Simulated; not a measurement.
A relaxation computed with an electronic-structure code, from input to last step.

```yaml
crystal:
  lattice:
    - [5.5444819359, 0.0, -0.178706086]
    - [0.0, 4.6473407814, 0.0]
    - [-1.897174111, 0.0, 4.9980490226]
  atoms:
    - { symbol: Mn, position: [0.0, 0.5, 0.5], spin: 2.66 }
    - { symbol: Mn, position: [0.0, 0.0, 0.0], spin: 2.66 }
    - { symbol: F, position: [0.8645238172, 0.7523415709, 0.6941190068] }
    - { symbol: F, position: [0.1354761828, 0.2523415709, 0.8058809932] }
    - { symbol: F, position: [0.1354761828, 0.2476584291, 0.3058809932] }
    - { symbol: F, position: [0.8645238172, 0.7476584291, 0.1941190068] }
    - { symbol: F, position: [0.2984849744, 0.6844446129, 0.618089833] }
    - { symbol: F, position: [0.7015150256, 0.1844446129, 0.881910167] }
    - { symbol: F, position: [0.7015150256, 0.3155553871, 0.381910167] }
    - { symbol: F, position: [0.2984849744, 0.8155553871, 0.118089833] }
basis:
  ecutwfc: 420
kpoints:
  mp_grid: { grid: [6, 6, 6] }
hamiltonian:
  xc: pbe
  dispersion: d3bj
  hubbard: { sites: [{ species: Mn, l: d, u_eff: 3.9 }] }
scf:
  occupations: { method: gaussian, width: 0.01 }
output:
  forces: true
  stress: true
  eigenvalues: true
  populations: true
  write_density: true
  write_potential: true
  elf: true
  volumetric_format: npy
magnetization:
  spin_polarized: true
relax:
  adjacent_minimum: "off"
  f_tol: 0.025
  max_steps: 70
  cell: { stress_tol: 0.12 }
```

```bash
dft run input.yaml --threads 2 --pin off --max-ram 5120MiB --backend cpu --events-out ev --progress --plain --runs-dir out
```

Level of theory: DFT PBE+U+D3(BJ), scalar-relativistic, plane waves, PAW.

Of 4 frames 4 are shown, positions in Å and forces in eV/Å; the SCF threshold varies from step to step. Steps run on the plane waves of an earlier cell, with a Pulay correction in the pressure. The basis is chosen afresh for the last frame, the zero of the energies, and at times for earlier ones too; energy and pressure can step there, also at an unchanged geometry. Where two frames share a geometry here, they differ by under 2 meV/atom and 0.3 GPa.

```xyz
10
Lattice="5.5445 0.0000 -0.1787 0.0000 4.6473 0.0000 -1.8972 0.0000 4.9980" Properties=species:S:1:pos:R:3:forces:R:3 pbc="T T T" step=1 free_energy_over_end_meV_per_atom=0.18 pressure_GPa=-0.14
Mn   -0.9486    2.3237    2.4990    0.0000    0.0000    0.0000
Mn    0.0000    0.0000    0.0000    0.0000    0.0000    0.0000
F     3.4765    3.4964    3.3147    0.0024    0.0006    0.0000
F    -0.7778    1.1727    4.0036   -0.0024    0.0006    0.0000
F     0.1708    1.1510    1.5046   -0.0024   -0.0006    0.0000
F     4.4251    3.4746    0.8157    0.0024   -0.0006    0.0000
F     0.4823    3.1808    3.0359   -0.0131   -0.0055   -0.0002
F     2.2164    0.8572    4.2825    0.0131   -0.0055    0.0002
F     3.1650    1.4665    1.7834    0.0131    0.0055    0.0002
F     1.4309    3.7902    0.5369   -0.0131    0.0055   -0.0002
10
Lattice="5.5398 0.0000 -0.1928 0.0000 4.6449 0.0000 -1.9084 0.0000 4.9925" Properties=species:S:1:pos:R:3:forces:R:3 pbc="T T T" step=2 free_energy_over_end_meV_per_atom=-0.09 pressure_GPa=-0.04
Mn   -0.9542    2.3224    2.4963    0.0000    0.0000    0.0000
Mn    0.0000    0.0000    0.0000    0.0000    0.0000    0.0000
F     3.4630    3.4941    3.2951    0.0025   -0.0007   -0.0011
F    -0.7859    1.1717    4.0009   -0.0025   -0.0007    0.0011
F     0.1683    1.1508    1.5046   -0.0025    0.0007    0.0011
F     4.4172    3.4732    0.7989    0.0025    0.0007   -0.0011
F     0.4741    3.1809    3.0371   -0.0072   -0.0021    0.0002
F     2.2031    0.8584    4.2589    0.0072   -0.0021   -0.0002
F     3.1573    1.4640    1.7626    0.0072    0.0021   -0.0002
F     1.4283    3.7865    0.5409   -0.0072    0.0021    0.0002
10
Lattice="5.5499 0.0000 -0.2166 0.0000 4.6439 0.0000 -1.9337 0.0000 4.9820" Properties=species:S:1:pos:R:3:forces:R:3 pbc="T T T" step=3 free_energy_over_end_meV_per_atom=-0.28 pressure_GPa=0.05
Mn   -0.9668    2.3220    2.4910    0.0000    0.0000    0.0000
Mn    0.0000    0.0000    0.0000    0.0000    0.0000    0.0000
F     3.4551    3.4926    3.2607   -0.0011   -0.0024   -0.0030
F    -0.8057    1.1706    3.9957    0.0011   -0.0024    0.0030
F     0.1611    1.1514    1.5047    0.0011    0.0024    0.0030
F     4.4219    3.4733    0.7697   -0.0011    0.0024   -0.0030
F     0.4570    3.1815    3.0404    0.0054    0.0022    0.0017
F     2.1924    0.8595    4.2160   -0.0054    0.0022   -0.0017
F     3.1592    1.4625    1.7250   -0.0054   -0.0022   -0.0017
F     1.4238    3.7844    0.5494    0.0054   -0.0022    0.0017
10
Lattice="5.5499 0.0000 -0.2166 0.0000 4.6439 0.0000 -1.9337 0.0000 4.9820" Properties=species:S:1:pos:R:3:forces:R:3 pbc="T T T" step=4 free_energy_over_end_meV_per_atom=0.00 pressure_GPa=0.00
Mn   -0.9668    2.3220    2.4910    0.0000    0.0000    0.0000
Mn    0.0000    0.0000    0.0000    0.0000    0.0000    0.0000
F     3.4551    3.4926    3.2607   -0.0011   -0.0022   -0.0031
F    -0.8057    1.1706    3.9957    0.0011   -0.0022    0.0031
F     0.1611    1.1514    1.5047    0.0011    0.0022    0.0031
F     4.4219    3.4733    0.7697   -0.0011    0.0022   -0.0031
F     0.4570    3.1815    3.0404    0.0053    0.0021    0.0020
F     2.1924    0.8595    4.2160   -0.0053    0.0021   -0.0020
F     3.1592    1.4625    1.7250   -0.0053   -0.0021   -0.0020
F     1.4238    3.7844    0.5494    0.0053   -0.0021    0.0020
```

The run took 2.1 min on 2 threads of Intel(R) Xeon(R) 6975P-C (Granite Rapids), on a shared host, peak memory 1.5 GiB.

The state reached may not be the lowest one. The program reads another magnetic order as possibly lower. Moments started parallel, and an antiferromagnetic order may lie lower. An atom lies near a switch of its D3 coefficient C6 between reference coordination numbers, so the dispersion energy changes steeply there and can make or shift the minimum.